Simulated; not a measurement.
# Electron–phonon coupling and T_c of HgPd, calculated with an electronic-structure code

Space group P4/mmm (No. 123), 2 atoms in the cell of the first input below: a = 3.077 Å, b = 3.077 Å, c = 3.798 Å, α = 90.00°, β = 90.00°, γ = 90.00°.

The structure is a measured one, not always of the ambient phase, relaxed without spin–orbit coupling to zero pressure (pressure 0.0 GPa with this functional, without spin–orbit coupling). Functional: PBE.

Input:

```yaml
crystal:
  lattice:
    - [3.0772180735, 0.0, 0.0]
    - [0.0, 3.0772180735, 0.0]
    - [0.0, 0.0, 3.7981092443]
  atoms:
    - { symbol: Hg, position: [0.0, 0.0, 0.0] }
    - { symbol: Pd, position: [0.5, 0.5, 0.5] }
basis:
  ecutwfc: 420
  ecutrho_ratio: 4
kpoints:
  mp_grid: { grid: [12, 12, 10] }
hamiltonian:
  xc: pbe
scf:
  occupations: { method: methfessel_paxton, width: 0.2 }
output: {}
phonons:
  supercell: [2, 2, 2]
  qpath:
    path:
      - [[0.0, 0.0, 0.0], [0.0, 0.5, 0.0], [0.5, 0.5, 0.0], [0.0, 0.0, 0.0], [0.0, 0.0, 0.5], [0.0, 0.5, 0.5], [0.5, 0.5, 0.5], [0.0, 0.0, 0.5]]
      - [[0.0, 0.5, 0.0], [0.0, 0.5, 0.5]]
      - [[0.5, 0.5, 0.0], [0.5, 0.5, 0.5]]
    npoints: 6
  electrical_resistivity: { mesh: [24, 24, 20], temperatures: [50, 100, 200, 300, 500] }
  superconductivity: { mesh: [24, 24, 20], eliashberg_equations: false }
```

```bash
dft run input.yaml --threads 8 --pin off --max-ram 15360MiB --backend cpu --events-out ev --progress --plain --runs-dir out
```

Time: 2.4 min on 8 threads of Arm Neoverse V2, on a shared host, peak memory 4 GiB.

On the finest mesh λ = 0.1539, ω_log = 9.161 meV, N(E_F) = 0.261 states per eV, spin and cell. λ by mesh: 24×24×20 0.154, 12×12×10 0.158, 6×6×5 0.168.

What T_c does McMillan's formula in the Allen–Dynes form give for μ* = 0.10?

T_c = (ω_log/1.2) exp[−1.04(1+λ)/(λ − μ*(1+0.62λ))] = (106.31 K/1.2) × exp(−1.2001/0.0444) = a value under 10^-9 K, that is no superconductivity at this level.

Caveats: no spin-orbit coupling, which matters for these elements; small supercell, couplings not converged in it.
